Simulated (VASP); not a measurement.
Write the native input for VASP 6.6.1 that does the following.

```
Task                   : single point
Functional             : LDA
Potentials or basis    : VASP PAW LDA potentials, release 64 (Ba_sv, O)
Cutoff                 : 520 eV
k mesh                 : 6 × 6 × 4
Occupations            : gaussian, width 0.1 eV
Spin                   : no spin polarisation
Dipole correction      : no
Further INCAR settings : ALGO = Normal; EDIFF = 1e-07; NBANDS = 24
```

The structure of BaO lies in POSCAR:

```
BaO
1.0
    4.3611560494      0.0000000000      0.0000000000
   -2.1805780247      3.7768719287      0.0000000000
    0.0000000000      0.0000000000      6.6055760000
Ba O
2 2
Direct
    0.6666666700      0.3333333300      0.4899690000
    0.3333333300      0.6666666700      0.9899690000
    0.6666666700      0.3333333300      0.8850310000
    0.3333333300      0.6666666700      0.3850310000
```

The cell comes from a database or a generator and needn't be the stable form of this composition.

These files were run (other wordings do the same):

INCAR

```
ALGO     = Normal         # electronic algorithm
EDIFF    = 1E-7           # SCF threshold, eV
ENCUT    = 520            # plane-wave cutoff, eV
GGA      = CA             # functional
ISIF     = 2              # what is computed and relaxed
ISMEAR   = 0              # smearing method
LASPH    = True           # aspherical terms in the spheres
LCHARG   = False          # write CHGCAR
LREAL    = False          # projectors in reciprocal space
LWAVE    = False          # write WAVECAR
NBANDS   = 24             # bands
NELM     = 100            # most SCF steps
PREC     = Accurate       # precision mode
SIGMA    = 0.1            # smearing width, eV
```

KPOINTS

```
k-points
0
Gamma
  6 6 4
```

Potentials or basis: VASP PAW LDA potentials, release 64 (Ba_sv, O).

Run with:

```console
$ cat potpaw_LDA.64/Ba_sv/POTCAR potpaw_LDA.64/O/POTCAR > POTCAR
$ mpirun -np 1 vasp_std > vasp.out
```

It gave:

- Pressure: -3.9 GPa
- Largest force: 0.015 eV/Å
- Band gap on the k mesh: 1.90 eV, indirect (least direct gap 2.32 eV)

Caveat: spin-orbit coupling is left out, which moves the levels of the heavy elements.

It took 21 s on 1 thread of Intel(R) Xeon(R) 6975P-C (Granite Rapids) (shared host), peak memory 0.2 GiB.
